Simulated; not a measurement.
**Hg: stiffness from a series of strains**

```
CELL_PARAMETERS angstrom
1.73000 0.99882 2.23400
-1.73000 0.99882 2.23400
0.00000 -1.99763 2.23400
ATOMIC_POSITIONS crystal
Hg 0.00000 0.00000 0.00000
```

The cell is COD entry 1541226, as deposited and not checked against the literature; nothing was relaxed.

Spin–orbit coupling is left out, though it moves levels of the heavy atoms by tenths of an eV or more.

Level of theory: DFT, LDA, all-electron LAPW, scalar-relativistic.

Numerical set-up: a Γ-centred 12×12×12 k mesh, Fermi–Dirac smearing of 0.03 eV, basis error target 0.5 meV/atom, no spin polarisation.

The strain is applied along the Cartesian axes of the cell as listed (the other components stay zero). Fractional coordinates are held (clamped ions).

σ is the change of stress from the unstrained cell, whose pressure is -1.60 GPa (positive in compression); in σ tension is positive, so slopes are stress–strain coefficients at that pressure. In a metal the k mesh adds noise.

Only quantities that a quadratic follows smoothly over the whole series are listed; rougher ones are left out.

```csv
εzz,σzz (GPa),σxx (GPa)
-0.0200,-2.14,-0.86
-0.0100,-1.06,-0.39
0.0000,0.00,0.00
0.0200,1.60,0.79
```

**Question.** Fit the series and read off the stiffness at zero strain.

**Answer.** Least-squares fits y = p0 + p1 x + p2 x² to the rows give σzz (GPa): p1 = 93.9, p2 = -620; σxx (GPa): p1 = 41, p2 = -120. So C33 = 94 GPa and C13 = 41 GPa, for these axes.

**Question.** One run, at εzz = 0.0100, is withheld. Predict its row.

**Answer.** The fits give 0.85, 0.41; the run gave 0.87, 0.40.

Time and hardware: 5 timed runs behind this took 18 to 27 s of wall time each (median 19 s), on one thread of Arm Neoverse V2 or Intel Xeon Platinum 8488C (Sapphire Rapids). Launch command: `dft run input.yaml --threads 1 --pin off --max-ram 3072MiB --backend cpu --events-out ev --progress --plain --runs-dir out`. The hosts were shared with other jobs. The program was a development build.
